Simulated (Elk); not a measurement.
# AlN (P6_3mc) in Elk: reference runs

Aim: a first look at AlN with PBEsol, on the cell as given, then over a range of volumes.

Program: Elk 11.2.3 (patched build). These are calculated values, not measurements. Logs are shortened: lines on timing, memory, paths and dates and some standing lists are left out, and cuts for length are marked.

**What was measured.**

From “Self-assembly of well-separated AlN nanowires directly on sputtered metallic TiN films”, 2019, arxiv:1910.07391, for a bulk crystal of AlN at 10 K: band gap 6.034 eV (an exciton energy, a little under the gap).

The runs below are set against these values where they give the same quantity.

## Step 1: Starting point

It takes space group P6_3mc (No. 186, hexagonal). The conventional cell has a = 3.113 Å, b = 3.113 Å, c = 4.981 Å, α = 90.00°, β = 90.00°, γ = 120.00°. Al (site symmetry 3m) has 4 N at 1.89 Å as nearest neighbours. N (site symmetry 3m) has 4 Al at 1.89 Å as nearest neighbours.

## Step 2: Equation of state, PBEsol, 9.82 Å³/atom (volume scaled by 0.94)

The input, elk.in:

```
tasks
  0

xctype
  22

rgkmax
  10.0

gmaxvr
  20.0

lmaxapw
  10

lmaxo
  10

nrmtscf
  1.5

nxlo
  2

lorbcnd
  .true.

nempty
  8

epspot
  1e-06

epsengy
  1e-05

maxscl
  120

stype
  3

swidth
  0.001837466

tforce
  .true.

sppath
  './'

avec
  5.76262827191 0.00000000000 0.00000000000
  -2.88131413595 4.99058247613 0.00000000000
  0.00000000000 0.00000000000 9.22057546502

atoms
  2
  'Al.in'
  2
  0.6666666667 0.3333333333 0.5000000000   0.000 0.000 0.000
  0.3333333333 0.6666666667 0.0000000000   0.000 0.000 0.000
  'N.in'
  2
  0.6666666667 0.3333333333 0.8800000000   0.000 0.000 0.000
  0.3333333333 0.6666666667 0.3800000000   0.000 0.000 0.000

ngridk
  10 10 6
```

The input, Al.in:

```
 'Al'                                       : spsymb
 'aluminium'                                : spname
  -13.0000                                  : spzn
   49184.33496                              : spmass
  0.554700E-06    1.8300    55.3437    400    : rminsp, rmt, rmaxsp, nrmt
   6                                        : nstsp
   1   0   1   2.00000  T                   : nsp, lsp, ksp, occsp, spcore
   2   0   1   2.00000  T
   2   1   1   2.00000  F
   2   1   2   4.00000  F
   3   0   1   2.00000  F
   3   1   1   1.00000  F
   1                                        : apword
    0.1500   0  F                           : apwe0, apwdm, apwve
   0                                        : nlx
  4    : nlorb
   0   2                                    : lorbl, lorbord
    0.1500   0  F                           : lorbe0, lorbdm, lorbve
    0.1500   1  F
   1   2                                    : lorbl, lorbord
    0.1500   0  F                           : lorbe0, lorbdm, lorbve
    0.1500   1  F
   1   2                                    : lorbl, lorbord
    0.1500   0  F                           : lorbe0, lorbdm, lorbve
   -2.5562   0  T
   2   2
    0.3000   0  F
    0.3000   1  F
```

The input, N.in:

```
 'N'                                        : spsymb
 'nitrogen'                                 : spname
  -7.00000                                  : spzn
   25532.65216                              : spmass
  0.755929E-06    1.5000    34.9411    300    : rminsp, rmt, rmaxsp, nrmt
   4                                        : nstsp
   1   0   1   2.00000  T                   : nsp, lsp, ksp, occsp, spcore
   2   0   1   2.00000  F
   2   1   1   1.00000  F
   2   1   2   2.00000  F
   1                                        : apword
    0.1500   0  F                           : apwe0, apwdm, apwve
   0                                        : nlx
   3                                        : nlorb
   0   2                                    : lorbl, lorbord
    0.1500   0  F                           : lorbe0, lorbdm, lorbve
    0.1500   1  F
   1   2                                    : lorbl, lorbord
    0.1500   0  F                           : lorbe0, lorbdm, lorbve
    0.1500   1  F
   0   2                                    : lorbl, lorbord
    0.1500   0  F                           : lorbe0, lorbdm, lorbve
   -0.6770   0  T
```

Potentials or basis: APW+lo converged.

On the command line:

```sh
> OMP_NUM_THREADS=8 elk
```

INFO.OUT:

```text
┌─────────────────────────┐
│ Elk code version 11.2.3 │
└─────────────────────────┘

All units are atomic (Hartree, Bohr, etc.)

┌─────────────────────────────────────────────────┐
│ Ground-state run starting from atomic densities │
└─────────────────────────────────────────────────┘

Lattice vectors :
   5.762628272       0.000000000       0.000000000
  -2.881314136       4.990582476       0.000000000
   0.000000000       0.000000000       9.220575465

Reciprocal lattice vectors :
   1.090333266      0.6295042049      -0.000000000
   0.000000000       1.259008410       0.000000000
   0.000000000      -0.000000000      0.6814309292

Unit cell volume      :    265.1733465
Brillouin zone volume :   0.9354266433

Muffin-tin inner radius fraction :   0.1000000000E-01

Nuclei treated as point charges

Species : 1 (Al)
 parameters loaded from : Al.in
 name : aluminium
 nuclear charge    :   -13.00000000
 electronic charge :    13.00000000
 atomic mass :    49184.33496
 muffin-tin radius :    1.830000000
 number of radial points in muffin-tin :    597
 inner part over the whole radius :   0.9759066423E-02
 number on inner part of muffin-tin    :    418
 approximate nuclear radius :   0.5839653600E-04
 number of mesh points to nuclear radius :    197
 atomic positions (lattice), magnetic fields (Cartesian) :
  1 :   0.00000000  0.00000000  0.00000000    0.00000000  0.00000000  0.00000000
  2 :   0.66666667  0.33333333  0.50000000    0.00000000  0.00000000  0.00000000

Species : 2 (N)
 parameters loaded from : N.in
 name : nitrogen
 nuclear charge    :   -7.000000000
 electronic charge :    7.000000000
 atomic mass :    25532.65216
 muffin-tin radius :    1.500000000
 number of radial points in muffin-tin :    449
 inner part over the whole radius :   0.9804343177E-02
 number on inner part of muffin-tin    :    310
 approximate nuclear radius :   0.4939692610E-04
 number of mesh points to nuclear radius :    139
 atomic positions (lattice), magnetic fields (Cartesian) :
  1 :   0.00000000  0.00000000  0.38000000    0.00000000  0.00000000  0.00000000
  2 :   0.66666667  0.33333333  0.88000000    0.00000000  0.00000000  0.00000000

Total number of atoms per unit cell :    4
Total muffin-tin volume :    79.61622651
 ratio of muffin-tin to unit cell volume :   0.3002421908

Spin treatment :
 spin-unpolarised

Number of Bravais lattice symmetries :   24
Number of crystal symmetries         :   12
Crystal has no inversion symmetry
Complex Hermitian eigensolver will be used

k-point grid :     10    10     6
k-point offset :    0.000000000       0.000000000       0.000000000
k-point set is reduced with full crystal symmetry group
Total number of k-points :       84

Muffin-tin radius times maximum |G+k| :    10.00000000
 using average radius
Maximum |G+k| for APW functions       :    6.006006006
Maximum (1/2)|G+k|²                   :    18.03605407
Maximum |G| for potential and density :    20.00000000
Constant for pseudocharge density :    9
 order of it for each species :   16  16
 order of it for pair densities of each species (exact exchange by exxq0 0: 20) :   16  16
Radial integration step length :    1

G-vector grid sizes :     40    40    60
Number of G-vectors :    35855

Maximum angular momentum used for
 APW functions            :   10
 outer part of muffin-tin :   10
 inner part of muffin-tin :    2

Total nuclear charge    :   -40.00000000
Total core charge       :    12.00000000
Total valence charge    :    28.00000000
Total excess charge     :    0.000000000
Total electronic charge :    40.00000000

Effective Wigner radius, rₛ :    1.165360847

Number of empty states         :     32
Total number of valence states :     47
Total number of core states    :     12

Conduction state local-orbitals added automatically
Third-order local-orbitals added for an l without core states : F
Total number of local-orbitals :    574

Exchange-correlation functional :     22     0     0
 PBEsol, Phys. Rev. Lett. 100, 136406 (2008)
 gradient requirement :    1
[... 54 lines left out ...]
 sum of occupied eigenvalues :     -309.96623059341
 electron kinetic            :      594.87493118782
 core electron kinetic       :      448.56013386848
 Coulomb                     :     -1138.9694719427
 Coulomb potential           :     -839.78254217023
 nuclear-nuclear             :     -141.30309105580
 electron-nuclear            :     -1159.1499843012
 Madelung                    :     -719.07820085754
 xc potential                :     -65.058619611006
 exchange                    :     -48.182506519461
 correlation                 :     -1.7446964184610
 electron entropic           :    -0.38145183870670E-11
 total energy                :     -594.02174369276

Density of states at Fermi energy :   0.5421813212E-07
 (states/Hartree/unit cell)

Estimated indirect band gap :   0.1724684724
 from k-point 1 to k-point 1
Estimated direct band gap   :   0.1724684724
 at k-point 1

Charges :
 core                        :    12.00000000
 valence                     :    28.00000000
 interstitial                :    6.814705938
 muffin-tins (core leakage)
  species : 1 (Al)
   atom 1                    :    10.79887419     (  0.3386727590E-02)
   atom 2                    :    10.79887419     (  0.3386727590E-02)
  species : 2 (N)
   atom 1                    :    5.793772840     (  0.3769137605E-05)
   atom 2                    :    5.793772840     (  0.3769137605E-05)
 total in muffin-tins        :    33.18529406
 total calculated charge     :    39.99322945
 total charge                :    40.00000000
 error                       :   0.6770548398E-02

RMS change in Kohn-Sham potential (target) :   0.6292997833E-08 (  0.1000000000E-05)
Absolute change in total energy (target)   :   0.4241574175E-05 (  0.1000000000E-04)

Convergence targets achieved

┌──────────────────┐
│ Loop number : 18 │
└──────────────────┘

Energies :
 Fermi                       :     0.28659179545637
 sum of occupied eigenvalues :     -309.96623054820
 electron kinetic            :      594.87493125496
 core electron kinetic       :      448.56013386471
 Coulomb                     :     -1138.9694719759
 Coulomb potential           :     -839.78254219990
 nuclear-nuclear             :     -141.30309105580
 electron-nuclear            :     -1159.1499843381
 Madelung                    :     -719.07820087597
 xc potential                :     -65.058619603257
 exchange                    :     -48.182506520077
 correlation                 :     -1.7446964183860
 electron entropic           :    -0.38145183618458E-11
 total energy                :     -594.02174365943

Density of states at Fermi energy :   0.5421813187E-07
 (states/Hartree/unit cell)

Estimated indirect band gap :   0.1724684730
 from k-point 1 to k-point 1
Estimated direct band gap   :   0.1724684730
 at k-point 1

Charges :
 core                        :    12.00000000
 valence                     :    28.00000000
 interstitial                :    6.814705943
 muffin-tins (core leakage)
  species : 1 (Al)
   atom 1                    :    10.79887419     (  0.3386727591E-02)
   atom 2                    :    10.79887419     (  0.3386727591E-02)
  species : 2 (N)
   atom 1                    :    5.793772838     (  0.3769137312E-05)
   atom 2                    :    5.793772838     (  0.3769137312E-05)
 total in muffin-tins        :    33.18529406
 total calculated charge     :    39.99322945
 total charge                :    40.00000000
 error                       :   0.6770548398E-02

┌──────────────────────────────┐
│ Self-consistent loop stopped │
└──────────────────────────────┘

Warning : core states of species 1 leak from the muffin-tin :   0.3386727591E-02

Wrote STATE.OUT

Warning : forces can be off the total's slope at a low rgkmax or by a GGA

Forces :
 species :    1 (Al)
  atom :    1
   Hellmann-Feynman          :     0.00000000   -0.00000000    0.00456801
   IBS                       :    -0.00000000    0.00000000   -0.00810622
   total force               :    -0.00000000   -0.00000000   -0.00353821
   total magnitude           :     0.00353821
  atom :    2
   Hellmann-Feynman          :     0.00000000    0.00000000    0.00456801
   IBS                       :     0.00000000   -0.00000000   -0.00810622
   total force               :     0.00000000    0.00000000   -0.00353821
   total magnitude           :     0.00353821
 species :    2 (N)
  atom :    1
   Hellmann-Feynman          :     0.00000000   -0.00000000    0.00218791
   IBS                       :    -0.00000000    0.00000000    0.00135029
   total force               :    -0.00000000   -0.00000000    0.00353821
   total magnitude           :     0.00353821
  atom :    2
   Hellmann-Feynman          :    -0.00000000    0.00000000    0.00218791
   IBS                       :     0.00000000   -0.00000000    0.00135029
   total force               :     0.00000000    0.00000000    0.00353821
   total magnitude           :     0.00353821
```

Wall time 7.3 min (8 threads of Intel Xeon Platinum 8488C (Sapphire Rapids), shared host); peak memory 1.3 GiB.

Results:

```
Free energy            : -16164.1551 eV
Largest force          : 0.182 eV/Å
Band gap on the k mesh : 4.69 eV, direct
```

Caveat: forces at this basis size can be off by some per cent; some core charge leaks from the spheres.

## Step 3: Equation of state, PBEsol, 10.03 Å³/atom (volume scaled by 0.96)

Edit elk.in of step 2 so:

```diff
@@ -52,5 +52,5 @@
 avec
-  5.76262827191 0.00000000000 0.00000000000
-  -2.88131413595 4.99058247613 0.00000000000
-  0.00000000000 0.00000000000 9.22057546502
+  5.80321149839 0.00000000000 0.00000000000
+  -2.90160574920 5.02572858110 0.00000000000
+  0.00000000000 0.00000000000 9.28551123454
```

Al.in is that of step 2.

N.in is that of step 2.

Potentials or basis: APW+lo converged.

On the command line:

```sh
> OMP_NUM_THREADS=8 elk
```

Wall time 7.7 min (8 threads of Intel Xeon Platinum 8488C (Sapphire Rapids), shared host); peak memory 1.4 GiB.

It converged, with:

| Quantity | Value |
| --- | --- |
| Free energy | -16164.2160 eV |
| Largest force | 0.164 eV/Å |
| Band gap on the k mesh | 4.50 eV, direct |

Caveat: forces at this basis size can be off by some per cent; some core charge leaks from the spheres.

## Step 4: Equation of state, PBEsol, 10.24 Å³/atom (volume scaled by 0.98)

Edit elk.in of step 3 so:

```diff
@@ -52,5 +52,5 @@
 avec
-  5.80321149839 0.00000000000 0.00000000000
-  -2.90160574920 5.02572858110 0.00000000000
-  0.00000000000 0.00000000000 9.28551123454
+  5.84323491128 0.00000000000 0.00000000000
+  -2.92161745564 5.06038987361 0.00000000000
+  0.00000000000 0.00000000000 9.34955126669
```

Al.in is that of step 3.

N.in is that of step 3.

On the command line:

```sh
> OMP_NUM_THREADS=8 elk
```

Run time: 10 min. Hardware: 8 threads of Intel Xeon Platinum 8488C (Sapphire Rapids), shared host; peak memory 1.4 GiB.

Results (log left out):

```yaml
Free_energy: -16164.2512 eV
Largest_force: 0.147 eV/Å
Band_gap_on_the_k_mesh: 4.32 eV, direct
```

Caveat: forces at this basis size can be off by some per cent; some core charge leaks from the spheres.

## Step 5: Equation of state, PBEsol, 10.45 Å³/atom

Edit elk.in of step 4 so:

```diff
@@ -52,5 +52,5 @@
 avec
-  5.84323491128 0.00000000000 0.00000000000
-  -2.92161745564 5.06038987361 0.00000000000
-  0.00000000000 0.00000000000 9.34955126669
+  5.88271742596 0.00000000000 0.00000000000
+  -2.94135871298 5.09458273420 0.00000000000
+  0.00000000000 0.00000000000 9.41272582676
```

Al.in is that of step 4.

N.in is that of step 4.

On the command line:

```sh
> OMP_NUM_THREADS=8 elk
```

It took 8.9 min on 8 threads of Intel Xeon Platinum 8488C (Sapphire Rapids), shared host; peak memory 1.4 GiB.

It converged, with:

| Item | Value |
| --- | --- |
| Free energy | -16164.2632 eV |
| Largest force | 0.131 eV/Å |
| Band gap on the k mesh | 4.14 eV, direct |

Caveat: forces at this basis size can be off by some per cent; some core charge leaks from the spheres.

## Step 6: Equation of state, PBEsol, 10.66 Å³/atom (volume scaled by 1.02)

Edit elk.in of step 5 so:

```diff
@@ -52,5 +52,5 @@
 avec
-  5.88271742596 0.00000000000 0.00000000000
-  -2.94135871298 5.09458273420 0.00000000000
-  0.00000000000 0.00000000000 9.41272582676
+  5.92167695497 0.00000000000 0.00000000000
+  -2.96083847739 5.12832267601 0.00000000000
+  0.00000000000 0.00000000000 9.47506357604
```

Al.in is that of step 5.

N.in is that of step 5.

Potentials or basis: APW+lo converged.

On the command line:

```sh
> OMP_NUM_THREADS=8 elk
```

It took 9 min on 8 threads of Intel Xeon Platinum 8488C (Sapphire Rapids), shared host; peak memory 1.4 GiB.

It converged, with:

```
Free energy            : -16164.2541 eV
Largest force          : 0.117 eV/Å
Band gap on the k mesh : 3.97 eV, direct
```

Caveat: forces at this basis size can be off by some per cent; some core charge leaks from the spheres.

## Step 7: Equation of state, PBEsol, 10.87 Å³/atom (volume scaled by 1.04)

Edit elk.in of step 6 so:

```diff
@@ -52,5 +52,5 @@
 avec
-  5.92167695497 0.00000000000 0.00000000000
-  -2.96083847739 5.12832267601 0.00000000000
-  0.00000000000 0.00000000000 9.47506357604
+  5.96013048014 0.00000000000 0.00000000000
+  -2.98006523998 5.16162440563 0.00000000000
+  0.00000000000 0.00000000000 9.53659168691
```

Al.in is that of step 6.

N.in is that of step 6.

On the command line:

```sh
> OMP_NUM_THREADS=8 elk
```

Wall time 9.4 min (8 threads of Intel Xeon Platinum 8488C (Sapphire Rapids), shared host); peak memory 1.4 GiB.

It converged, with:

* Free energy: -16164.2258 eV
* Largest force: 0.104 eV/Å
* Band gap on the k mesh: 3.81 eV, direct

Caveat: forces at this basis size can be off by some per cent; some core charge leaks from the spheres.

## Step 8: Equation of state, PBEsol

Potentials or basis: APW+lo converged.

This step only gathers the single runs of the series.

Results:

| Property | Result |
| --- | --- |
| Equilibrium volume | 10.46 Å³/atom |
| Bulk modulus at fixed shape and positions | 201 GPa |
| Pressure derivative of the bulk modulus | 3.9 |

Energy against volume, from the lowest point:
```
volume (Å³/atom)  energy (meV/atom)
           9.824              27.02
          10.033              11.80
          10.242               2.99
          10.451               0.00
          10.660               2.27
          10.869               9.33
```

Caveat: the cell was scaled at fixed shape and fractional positions, which overstates the stiffness of a crystal with free parameters, most of all of layers and chains.

## Step 9: Single point, PBEsol

Edit elk.in of step 7 so:

```diff
@@ -2,2 +2,5 @@
   0
+  33
+  43
+  53
 
@@ -48,2 +51,12 @@
 
+plot3d
+  0 0 0
+  1 0 0
+  0 1 0
+  0 0 1
+  16 16 25
+
+tshift
+  .false.
+
 sppath
@@ -52,5 +65,5 @@
 avec
-  5.96013048014 0.00000000000 0.00000000000
-  -2.98006523998 5.16162440563 0.00000000000
-  0.00000000000 0.00000000000 9.53659168691
+  5.88271742596 0.00000000000 0.00000000000
+  -2.94135871298 5.09458273420 0.00000000000
+  0.00000000000 0.00000000000 9.41272582676
```

Al.in is that of step 7.

N.in is that of step 7.

Potentials or basis: APW+lo converged.

On the command line:

```sh
> OMP_NUM_THREADS=4 elk
```

Run time: 56 min. Hardware: 4 threads of Intel Xeon at 2.50GHz (Skylake/Cascade Lake), shared host; peak memory 0.85 GiB.

It converged, with:

```yaml
Free_energy: -16164.2632 eV
Largest_force: 0.131 eV/Å
Band_gap_on_the_k_mesh: 4.14 eV, direct
```

Forces in eV/Å, atoms in the order of the input:
```
Al   0.000  0.000 -0.131
Al   0.000  0.000 -0.131
N    0.000  0.000  0.131
N    0.000  0.000  0.131
```

Levels at points of the mesh, in eV from the valence-band top:
```tsv
k point	band 10	band 11	band 12	band 13	band 14	band 15	band 16	band 17	band 18
(0.00, 0.00, 0.00)	-0.84	-0.84	-0.18	-0.18	0.00	4.14	6.57	10.51	11.05
(0.50, 0.00, 0.00)	-4.17	-3.37	-2.08	-1.80	-0.66	5.69	5.69	8.11	10.20
(0.00, 0.00, 0.50)	-3.35	-0.52	-0.52	-0.52	-0.52	6.38	6.38	10.23	10.23
(0.50, 0.00, 0.50)	-5.63	-1.45	-1.45	-1.37	-1.37	5.20	5.20	9.17	9.17
```

Caveat: forces at this basis size can be off by some per cent; some core charge leaks from the spheres.

## Step 10: How close it comes

Step 9. Against the measured gap of AlN, 6.034 eV (an exciton energy, a little under the gap; 10 K; quoted in “Self-assembly of well-separated AlN nanowires directly on sputtered metallic TiN films”, 2019, arxiv:1910.07391), the calculated 4.14 eV is off by -1.89 eV. 2 values of this kind are on record (6.034 to 6.0343 eV); this one was drawn at random. The value is that of PBEsol on a finite k mesh, which can miss the band edges, without temperature or zero-point motion. Semilocal functionals fall short of measured gaps as a rule.
